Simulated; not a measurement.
**Energy ranking of ZnSb structures**

All numbers below come from an electronic-structure code, DFT r2SCAN, scalar-relativistic, plane waves, PAW. Settings: cutoff 500 eV, Γ-centred meshes no coarser than 0.19 Å⁻¹ for metals and 0.3 Å⁻¹ for insulators (2π included), Gaussian smearing.

These are static lattice energies at zero pressure. Larger cells and other orderings weren't all tried, so the list isn't exhaustive. The k mesh leaves about 4 meV/atom of noise in metals. Spin–orbit coupling is left out. No run is spin-polarised.

| # | started from | space group | atoms | V (Å³/atom) | ΔE (meV/atom) | gap on mesh (eV) |
| --- | --- | --- | --- | --- | --- | --- |
| 1 | database cell | Pbca (No. 61) | 16 | 24.5 | 0 | 0.50 |
| 2 | CuPt (L1_1) type, changed | Fm-3m (No. 225) | 2 | 22.2 | 188 | 0.00 |
| 3 | caesium chloride type | Pm-3m (No. 221) | 2 | 21.5 | 413 | 0.00 |

The lowest structure: Space group Pbca (No. 61), orthorhombic, a = 6.221 Å, b = 7.729 Å, c = 8.139 Å. Around Zn lie 1 Zn at 2.65 Å and 4 Sb at 2.66–2.86 Å; Sb has 4 Zn at 2.66–2.86 Å and 1 Sb at 2.81 Å. Its energy against the elements is -0.069 eV/atom. Formation energies are uncorrected and refer to the lowest elemental structures computed at the same level.

```
Zn Sb
1.0
     6.22137    0.00000    0.00000
     0.00000    7.72936    0.00000
     0.00000    0.00000    8.13864
Zn Sb
8 8
Cartesian
  2.8817 0.8051 7.1084
  0.2290 6.9242 3.0391
  5.9924 3.0596 1.0302
  3.3397 4.6698 5.0996
  3.3397 6.9242 1.0302
  5.9924 0.8051 5.0996
  0.2290 4.6698 7.1084
  2.8817 3.0596 3.0391
  0.8797 0.6426 0.8852
  2.2310 7.0867 4.9545
  3.9904 3.2221 7.2534
  5.3416 4.5073 3.1841
  5.3416 7.0867 7.2534
  3.9904 0.6426 3.1841
  2.2310 4.5073 0.8852
  0.8797 3.2221 4.9545
```

The second: Space group Fm-3m (No. 225), cubic, a = 5.618 Å. Zn has 6 Sb at 2.81 Å; Sb is coordinated by 6 Zn at 2.81 Å.

Q: Which structure would take over first under pressure, if all were incompressible?

A: Number 2, Fm-3m (No. 225), has the least ΔE/ΔV: 188 meV/atom over 24.46 − 22.17 Å³/atom, about 13 GPa. This crude estimate ignores compression.

Timing: 7 of the runs behind this (inputs of 2 to 16 atoms) took 21 s to 5.3 min of wall time each (median 76 s), on 1 to 4 threads of Intel Xeon 6975P-C (Granite Rapids) or Intel Xeon Platinum 8488C (Sapphire Rapids), where recorded. Launch command of the longest: `dft run input.yaml --threads 4 --pin off --max-ram 8192MiB --backend cpu --events-out ev --progress --plain --runs-dir out`. Some hosts were shared, and the program was a development build.
